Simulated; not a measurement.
Input file:

```yaml
crystal:
  lattice:
    - [3.9023759382, 0.0, 0.0]
    - [0.0, 3.9023759382, 0.0]
    - [0.0, 0.0, 3.9023759382]
  atoms:
    - { symbol: Rb, position: [0.5, 0.5, 0.5] }
    - { symbol: Au, position: [0.0, 0.0, 0.0] }
basis:
  ecutwfc: 420
kpoints:
  mp_grid: { grid: [12, 12, 12] }
  band_path:
    path:
      - [[0.0, 0.0, 0.0], [0.0, 0.5, 0.0], [0.5, 0.5, 0.0], [0.0, 0.0, 0.0], [0.5, 0.5, 0.5], [0.0, 0.5, 0.0]]
      - [[0.5, 0.5, 0.5], [0.5, 0.5, 0.0]]
    npoints: 14
hamiltonian:
  xc: lda
scf:
  occupations: { method: gaussian, width: 0.1 }
  n_extra_bands: 6
output:
  forces: true
  stress: true
  eigenvalues: true
  populations: true
  dos: { projected: true, de: 0.02, nscf_kmesh: { grid: [18, 18, 18] } }
  bader: true
  write_density: true
  write_potential: true
  elf: true
  volumetric_format: npy
```

Launched with
```bash
dft run input.yaml --threads 1 --pin off --max-ram 2560MiB --backend cpu --events-out ev --progress --plain --runs-dir out
```

Theory: DFT LDA, scalar-relativistic, plane waves, PAW.

Abridged output:

```
scf.n_extra_bands = 6 over 14 filled bands (N_el = 28.0): the run solves 20 bands
Pseudopotentials: kind: paw
Pseudopotential: Rb, paw, valence charge 9, recommended cutoff 420 eV (normal)
Pseudopotential: Au, paw, valence charge 19, recommended cutoff 420 eV (normal)
Functional definition: SPW92
Crystal: 2 atoms, lattice volume = 59.427 Å³
Basis set: ecut = 420 eV, 1189 PW (Γ)
Bands: 20, of which v1, the nominal top of the filled ones, is band 14 counted from 1 (13 counted from 0)
Symmetry: 48 space group operations
Space group: Pm-3m (ITA 221), of the structure as read, at distance tolerance 3.9e-5 Å
k-points: 84 of 1728
Initial density: superposition of atomic densities (neutral atoms: chi_scale 0, normalization atom), corrected by the library's trained network
Initial wavefunctions: pseudopotential atomic-orbital guess
Functional: x = slater, c = lda
SCF iter   1: F=—  HF=-16035.931977 eV  |F-HF|=—  |Δ(HF+E_count)|=         —  Δρ=4.61e-3  dr2=7.94e-3  ethr=1.77e-3  ⟨swp⟩=6.0  Hψ=8803  notcnv=0  defer=9
SCF iter   2: F=—  HF=-16035.930743 eV  |F-HF|=—  |Δ(HF+E_count)|=   1.23e-3  Δρ=2.39e-3  dr2=1.75e-3  ethr=2.84e-5  ⟨swp⟩=2.2  Hψ=2814  notcnv=0  defer=9
SCF iter   3: F=—  HF=-16035.930201 eV  |F-HF|=—  |Δ(HF+E_count)|=   5.43e-4  Δρ=3.58e-4  dr2=6.68e-5  ethr=6.24e-6  ⟨swp⟩=2.0  Hψ=2722  notcnv=0  defer=9
SCF iter   4: F=—  HF=-16035.930181 eV  |F-HF|=—  |Δ(HF+E_count)|=   1.94e-5  Δρ=8.74e-5  dr2=4.41e-6  ethr=2.39e-7  ⟨swp⟩=2.0  Hψ=2286  notcnv=0  defer=9
SCF iter   5: F=—  HF=-16035.930181 eV  |F-HF|=—  |Δ(HF+E_count)|=   2.36e-7  Δρ=1.72e-5  dr2=1.37e-7  ethr=1.57e-8  ⟨swp⟩=2.0  Hψ=2180  notcnv=0  defer=9
SCF iter   6: F=-16035.930181 eV  HF=-16035.930181 eV  |F-HF|=1.98e-8  |Δ(HF+E_count)|=   4.38e-8  Δρ=5.38e-6  dr2=2.49e-8  ethr=3.57e-10  ⟨swp⟩=12.9  Hψ=11816  notcnv=0
SCF 1 converged in 6 iterations: F = -16035.930181 eV  dr2 = 2.49e-8
SCF converged after 6 iterations
Free energy (F): -16035.930181 eV
Harris-Foulkes:  -16035.930181 eV  (|F-HF|=1.98e-8)
Internal energy: -16035.930064 eV  (E = F + TS)
E sigma→0 (E₀):  -16035.930123 eV
Entropy (-TS):   -0.000117 eV (-0.059 meV/atom)
Fermi energy:    8.567684 eV
--- Per-component energies (eV) ---
  E_band       = -454.551460
  E_kinetic    = 802.569407
  E_local      = -3253.174657  (includes V_loc(G=0)·N_el)
  E_nonlocal   = 258.014364
  E_hartree    = 1279.797061
  E_xc         = -356.113810
  E_vxc        = -411.810916  (∫ρ·V_xc dr)
  E_paw        = -11948.040261  (= ΣΔE_a)
  E_vpaw       = -409.735530  (= ΣTr[D̂ρ^β])
  E_aug_tail   = 0.001317  (compensation charges beyond the density's cutoff)
  E_ewald      = -2819.777461
  E_core_change = 0.793977  (= ΣΔE_core)
  E_smearing   = -0.000117  (= −TS)
--- Forces (eV/Å), atoms counted from 1 ---
  atom   1  Rb     0.00000000     0.00000000     0.00000000
  atom   2  Au     0.00000000     0.00000000     0.00000000
--- Stress (GPa, compression-positive) ---
       -0.011835       0.000000       0.000000
        0.000000      -0.011835       0.000000
        0.000000       0.000000      -0.011835
  P = ⅓ Tr σ = -0.0118 GPa (-0.118 kbar)
--- Band table (eV; the first three rows and the last of 84) ---
  k-point 0: bands = ["-95.8172", "-47.1395", "-47.1395", "-47.1395", "-18.1432", "-2.0682", "-2.0682", "-2.0682", "4.1868", "5.1880", "5.1880", "5.8910", "5.8910", "5.8910", "13.3409", "13.3409", "15.5252", "15.5252", "15.5252", "18.1128"]
  k-point 1: bands = ["-95.8172", "-47.1396", "-47.1395", "-47.1395", "-18.1404", "-2.1240", "-2.0658", "-2.0658", "4.2985", "5.1978", "5.2287", "5.8873", "5.8873", "5.8945", "13.1805", "13.3259", "15.3048", "15.3144", "15.3144", "18.0897"]
  k-point 2: bands = ["-95.8172", "-47.1400", "-47.1395", "-47.1395", "-18.1325", "-2.2704", "-2.0591", "-2.0591", "4.6134", "5.2248", "5.3453", "5.8774", "5.8774", "5.9039", "12.5066", "13.2839", "14.8510", "14.8510", "15.2975", "18.0271"]
  k-point 83: bands = ["-95.8172", "-47.1411", "-47.1411", "-47.1411", "-18.0239", "-2.5341", "-2.5341", "-2.5341", "5.7483", "5.7483", "5.7483", "6.2381", "6.2381", "8.8632", "9.9441", "9.9441", "9.9441", "17.7258", "17.7258", "17.7258"]
--- Löwdin populations: 2 sites ---
  site symbol q [e]
     0     Rb      8.4065
     1     Au     19.4977
  spilling = 0.003420 (of n_electrons = 28.000000)
--- Bader charges: 2 sites ---
  site symbol charge [e]  shift [e]
     0     Rb      0.7125     0.0000
     1     Au     -0.7125     0.0000
  estimated error of the sums over rays = 1.7e-4 e
```

Self-consistency was reached.

Time: 23 s on 1 thread of Arm Neoverse V1, on a shared host, peak memory 0.4 GiB.

Spin-orbit coupling is left out, which matters for the bands of heavy elements.